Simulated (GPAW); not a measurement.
# BaBrF (P4/nmm) in GPAW: reference runs

Aim: a first look at BaBrF with PBEsol, on the cell as given.

Everything below comes from runs of GPAW 26.7.0. Logs are shortened: lines on timing, memory, paths and dates and some standing lists are left out, and cuts for length are marked. The log counts tension as positive stress, the text compression.

### Step 1. The structure

The structure is tetragonal, space group P4/nmm (No. 129). The conventional cell has a = 4.508 Å, b = 4.508 Å, c = 7.441 Å, α = 90.00°, β = 90.00°, γ = 90.00°. Ba (site symmetry 4mm) is surrounded by 4 F at 2.67 Å. Br (site symmetry 4mm) has 5 Ba at 3.40 to 3.41 Å and 4 F at 3.45 Å and 4 Br at 3.89 Å as nearest neighbours. Around F (site symmetry -4m2) lie 4 Ba at 2.67 Å.

### Step 2. Single point, PBEsol

Contents of run.py:

```python
from ase import Atoms
from ase.dft.bandgap import bandgap
from ase.io import write
from ase.units import GPa
from gpaw import GPAW, PW, setup_paths

setup_paths.insert(0, '.')

atoms = Atoms(['Ba', 'Ba', 'Br', 'Br', 'F', 'F'],
              cell=[[4.508, 0.0, 0.0],
                    [0.0, 4.508, 0.0],
                    [0.0, 0.0, 7.441]],
              scaled_positions=[[0.0, 0.5, 0.8089],
                                [0.5, 0.0, 0.1911],
                                [0.0, 0.5, 0.3503],
                                [0.5, 0.0, 0.6497],
                                [0.5, 0.5, 0.0],
                                [0.0, 0.0, 0.0]],
              pbc=True)

calc = GPAW(mode=PW(800),
            xc='PBEsol',
            kpts={'size': (6, 6, 4), 'gamma': True},
            occupations={'name': 'fermi-dirac', 'width': 0.05},
            nbands=40,
            convergence={'density': 1e-05, 'energy': 1e-05},
            maxiter=150,
            txt='gpaw.txt')
atoms.calc = calc
energy = atoms.get_potential_energy()
forces = atoms.get_forces()
stress = atoms.get_stress()
calc.write('gs.gpw')
write('result.traj', atoms)
print(f'Energy: {energy:.6f} eV')
print('Forces (eV/A):')
print(forces.round(4))
print('Stress (GPa):', (stress / GPa).round(3))
print('Fermi level:', round(calc.get_fermi_level(), 4), 'eV')
print(f'Gap: {bandgap(calc)[0]:.4f} eV, direct: {bandgap(calc, direct=True)[0]:.4f} eV')
```

Potentials or basis: PAW data sets generated in the run's folder for this functional, pw.

Started as:

```bash
$ gpaw-setup -f PBEsol Ba Br F
$ OMP_NUM_THREADS=1 python run.py
```

gpaw.txt:

```text
__  _  _
 | _ |_)|_||  |
 |__||  | ||/\| - 26.7.0

Input parameters:
  mode=PW(ecut=800.0),
  convergence={'density': 1e-05, 'energy': 1e-05},
  kpts=MonkhorstPack(size=(6, 6, 4), gamma=True),
  maxiter=150,
  nbands=40,
  occupations=Occupations(name='fermi-dirac', width=0.05),
  xc=XC(name='PBEsol')

Diagonalizing LCAO Hamiltonian
Converting LCAO to pw mode
    .----------.
   /|          |
  / |          |
 * Ba          |
 |  |          |
 |  |          |
 |  |  Br      |
 | Br          |
 |  |          |
 |  .----------.
 | /   Ba     /
 |/          /
 F----------*

Atoms  # Å, Bohr magnetons
|   | symbol |        x |        y |        z |    initial magnetic moments |
|---|--------|----------|----------|----------|-----------------------------|
| 0 |     Ba | 0.000000 | 2.254000 | 6.019025 | ( 0.0000,  0.0000,  0.0000) |
| 1 |     Ba | 2.254000 | 0.000000 | 1.421975 | ( 0.0000,  0.0000,  0.0000) |
| 2 |     Br | 0.000000 | 2.254000 | 2.606582 | ( 0.0000,  0.0000,  0.0000) |
| 3 |     Br | 2.254000 | 0.000000 | 4.834418 | ( 0.0000,  0.0000,  0.0000) |
| 4 |      F | 2.254000 | 2.254000 | 0.000000 | ( 0.0000,  0.0000,  0.0000) |
| 5 |      F | 0.000000 | 0.000000 | 0.000000 | ( 0.0000,  0.0000,  0.0000) |

Unit cell  # Å
| periodic |        x |        y |        z |  lengths |    angles |
|----------|----------|----------|----------|----------|-----------|
|      yes | 4.508000 | 0.000000 | 0.000000 | 4.508000 | 90.000000 |
|      yes | 0.000000 | 4.508000 | 0.000000 | 4.508000 | 90.000000 |
|      yes | 0.000000 | 0.000000 | 7.441000 | 7.441000 | 90.000000 |

Number of symmetries: 8
Symmetry operations  # r_c * U_cc + t_c -> r_c
|   | kind |            matrix            |
|---|------|------------------------------|
| 0 |  E   |  1, 0, 0,  0, 1, 0,  0, 0, 1 |
| 1 |  σ   |  1, 0, 0,  0,-1, 0,  0, 0, 1 |
| 2 |  C2  |  0, 1, 0,  1, 0, 0,  0, 0,-1 |
| 3 |  S4  |  0, 1, 0, -1, 0, 0,  0, 0,-1 |
| 4 |  S4  |  0,-1, 0,  1, 0, 0,  0, 0,-1 |
| 5 |  C2  |  0,-1, 0, -1, 0, 0,  0, 0,-1 |
| 6 |  σ   | -1, 0, 0,  0, 1, 0,  0, 0, 1 |
| 7 |  C2  | -1, 0, 0,  0,-1, 0,  0, 0, 1 |

BZ-sampling:
  Number of BZ points: 144
  Number of IBZ points: 30

  Monkhorst-Pack size: [6, 6, 4]
  Monkhorst-Pack shift: [0.08333333333333333, 0.08333333333333333, 0.125]

K-points  # in reciprocal-cell coordinates
|     |                                coordinates |     weight |
|-----|--------------------------------------------|------------|
|   0 | (  0.00000000,   0.00000000,   0.00000000) | 0.00694444 |
|   1 | (  0.00000000,   0.00000000,   0.25000000) | 0.01388889 |
|   2 | (  0.00000000,   0.00000000,   0.50000000) | 0.00694444 |
|   3 | (  0.16666667,   0.00000000,   0.00000000) | 0.02777778 |
|   4 | (  0.16666667,   0.00000000,   0.25000000) | 0.05555556 |
|   5 | (  0.16666667,   0.00000000,   0.50000000) | 0.02777778 |
|   6 | (  0.16666667,   0.16666667,   0.00000000) | 0.02777778 |
|   7 | (  0.16666667,   0.16666667,   0.25000000) | 0.05555556 |
|   8 | (  0.16666667,   0.16666667,   0.50000000) | 0.02777778 |
|   9 | (  0.33333333,   0.00000000,   0.00000000) | 0.02777778 |
| ... |                                            |            |
|  29 | (  0.50000000,   0.50000000,   0.50000000) | 0.00694444 |

Plane wave coefficients: 7800
Cutoff: 800.0 eV

Spin-components: 1 (collinear spins)
Bands:           40
Projectors:      32
Spin-degeneracy: 2
Datatype:        complex128

Parallelization:
  kpt:    1
  domain: 1
  band:   1

Density:
  Valence electrons: 48.0
  Components: 1
  Grid points: [30 30 49]
  Charge: 0.0  # |e|

Potential:
  Grid points: [30 30 49]

species:
  Ba:
    name:    Barium
    Z:       56.0
    valence: 10
    core:    46
    charge:  0.0  # [|e|]
    compensation charges:
      type: gauss
      rc: 0.37  # [Å]
      lmax: 2
    cutoffs:
      filter: 2.06  # [Å]
      core: 2.33  # [Å]
    projectors
    | kind |    occ | energy [eV] | rcut [Å] |
    |------|--------|-------------|----------|
    |   5s |  2.000 |     -33.673 |    1.164 |
    |   6s |  2.000 |      -3.245 |    1.164 |
    |   5p |  6.000 |     -18.749 |    1.164 |
    |    p |        |       0.000 |    1.164 |
    |    d |        |       0.000 |    1.164 |
    |    d |        |      27.211 |    1.164 |

    Using partial waves for Ba as LCAO basis

  Br:
    name:    Bromine
    Z:       35.0
    valence: 7
    core:    28
    charge:  0.0  # [|e|]
    compensation charges:
      type: gauss
      rc: 0.35  # [Å]
      lmax: 2
    cutoffs:
      filter: 1.98  # [Å]
      core: 2.38  # [Å]
    projectors
    | kind |    occ | energy [eV] | rcut [Å] |
    |------|--------|-------------|----------|
    |   4s |  2.000 |     -20.120 |    1.111 |
    |   4p |  5.000 |      -7.856 |    1.111 |
    |    s |        |       7.091 |    1.111 |
    |    p |        |      19.355 |    1.111 |
    |    d |        |       0.000 |    1.111 |

    Using partial waves for Br as LCAO basis

  F:
    name:    Fluorine
    Z:       9.0
    valence: 7
    core:    2
    charge:  0.0  # [|e|]
    compensation charges:
      type: gauss
      rc: 0.20  # [Å]
      lmax: 2
    cutoffs:
      filter: 1.14  # [Å]
      core: 0.74  # [Å]
    projectors
    | kind |    occ | energy [eV] | rcut [Å] |
    |------|--------|-------------|----------|
    |   2s |  2.000 |     -29.719 |    0.635 |
    |   2p |  5.000 |     -11.050 |    0.635 |
    |    s |        |      -2.507 |    0.635 |
    |    p |        |      16.162 |    0.635 |
    |    d |        |       0.000 |    0.635 |

    Using partial waves for F as LCAO basis

Reference energy: -589504.195471  # eV

eigensolver:
  PPCG
  Converge bands: occupied
  niter=2

density mixing:
  MSR1-Mixer
  Pratt-step length: 0.05
  Maximum mixing coefficient: 0.75
  Old densities: 10
  SVD Regularization: 0.005
  Good broyden scale: 1.0
  Trust region scale: 1.0
  Backstep threshold: 4.0
  History deletion threshold: 6.0
  Fourier metric: weight=20.0, sigma=0.015

occupation numbers:
  Fermi-Dirac:
    width: 0.0500  # eV

poisson solver:
  ecut: 6400.0  # eV

xc functional:
  name: PBEsol with 2 nearest neighbor stencil

convergence criteria:
[... 6 lines left out ...]
|iter     | |      energy | eigst |  dens |
|---------|-|-------------|-------|-------|
|iter:   1| |  -31.068375 | +0.34 |       |
|iter:   2| |  -31.077374 | -1.53 | -1.25 |
|iter:   3| |  -30.414597 | -1.08 | -1.31 |
|iter:   4| |  -30.389608 | -2.99 | -1.58 |
|iter:   5| |  -30.399318 | -3.56 | -1.84 |
|iter:   6| |  -30.401668 | -4.52 | -2.36 |
|iter:   7| |  -30.401801 | -5.79 | -2.97 |
|iter:   8| |  -30.401810c| -6.30 | -3.54 |
|iter:   9| |  -30.401811c| -7.11 | -4.18 |
|iter:  10| |  -30.401811c| -7.94c| -4.56 |
|iter:  11| |  -30.401811c| -8.80c| -5.10c|

Converged in 11 steps
Energy contributions relative to reference atoms: (reference = -589504.195471)

Energy contributions:
  Kinetic:          31.265410
  Coulomb:         -30.196945
  Zero:              0.084046
  External:          0.000000
  Xc:              -31.554322
  Entropy:          -0.000000
  Spinorbit:         0.000000
  ----------------------------
  Free energy:     -30.401811
  Extrapolated:    -30.401811

dipole moment: (-58.602774, -58.602774, -44.453518)  # |e|*Ang

Fermi level: 6.168
Eigenvalues  # (at kpt = [0.000, 0.000, 0.000])
| band index |      eig [eV] | occ [0-2] |
|------------|---------------|-----------|
|          0 |       -21.654 |     2.000 |
|        ... |               |           |
|         16 |         1.117 |     2.000 |
|         17 |         1.117 |     2.000 |
|         18 |         2.184 |     2.000 |
|         19 |         2.625 |     2.000 |
|         20 |         2.625 |     2.000 |
|         21 |         3.391 |     2.000 |
[... 8 lines left out ...]
|         30 |        10.841 |     0.000 |
|         31 |        11.363 |     0.000 |
|        ... |               |           |
|         39 |        15.287 |     0.000 |

Gap: 4.741 eV
Transition (v -> c):
  (s=0, k=0, n=23, [0.00, 0.00, 0.00]) -> (s=0, k=0, n=24, [0.00, 0.00, 0.00])
No difference between direct/indirect transitions

Forces  # eV/Ang
|       x |       y |        z |
|---------|---------|----------|
| 0.00000 | 0.00000 | -0.00381 |  # Ba   0
| 0.00000 | 0.00000 |  0.00381 |  # Ba   1
| 0.00000 | 0.00000 |  0.01187 |  # Br   2
| 0.00000 | 0.00000 | -0.01187 |  # Br   3
| 0.00000 | 0.00000 |  0.00000 |  # F    4
| 0.00000 | 0.00000 |  0.00000 |  # F    5

Stress tensor  # eV/Ang^3
|         x |        y |         z |
|-----------|----------|-----------|
|  0.007384 | 0.000000 | -0.000000 |
|  0.000000 | 0.007384 |  0.000000 |
| -0.000000 | 0.000000 |  0.006783 |

# Writing to gs.gpw (mode='')
```

Wall time 98 s (1 thread of Intel Xeon 6975P-C (Granite Rapids), shared host); peak memory 0.43 GiB.

Results:

| Item | Value |
| --- | --- |
| Free energy | -30.4018 eV |
| Pressure | -1.2 GPa |
| Largest force | 0.012 eV/Å |
| Band gap on the k mesh | 4.74 eV, direct |

Forces in eV/Å, atoms in the order of the input:
```
Ba   0.000  0.000 -0.004
Ba   0.000  0.000  0.004
Br   0.000  0.000  0.012
Br   0.000  0.000 -0.012
F    0.000  0.000  0.000
F    0.000  0.000  0.000
```

Caveat: spin-orbit coupling is left out, which moves the levels of the heavy elements. A k mesh can miss the band edges.
